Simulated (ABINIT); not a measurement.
The system is BaF2 (Frankdicksonite).

```
Ba F
1.0
     0.00000    3.10005    3.10005
     3.10005    0.00000    3.10005
     3.10005    3.10005    0.00000
Ba F
1 2
Direct
  0.00000 0.00000 0.00000
  0.75000 0.75000 0.75000
  0.25000 0.25000 0.25000
```

Base run:

```yaml
Program: ABINIT 10.8.3 (patched build)
Functional: PBEsol
Potentials_or_basis: JTH PAW PBE v2.0
Cutoff: 626 eV
k_mesh: 8 × 8 × 8
Occupations: fermi-dirac, width 0.05 eV
Spin: no spin polarisation
```

Its results: band gap on the k mesh 6.64 eV, indirect (least direct gap 6.72 eV); pressure -0.9 GPa.

Task: The run is repeated on the same cell with these changes: functional from PBEsol to PBE. What comes out?

Result: Band gap on the k mesh 6.77 eV, indirect (least direct gap 6.85 eV); pressure 2.1 GPa.

PBE binds less tightly than PBEsol, so the same cell stands under more pressure.

Caveats: this set's barium file shifts pressures by 1.5 GPa and gaps by 0.1 eV against other sets; spin-orbit coupling is left out, which moves the levels of the heavy elements; the PAW data sets were made with another functional, which shifts forces and pressure a little (some runs).

Wall times with 3 atoms in the input: PBEsol band structure, 90 s; PBE band structure, 93 s. They ran on one thread of Arm Neoverse V1. Launch command: `abinit run.abi > log 2>&1`. This isn't a like-for-like benchmark. The hosts were shared with other jobs.
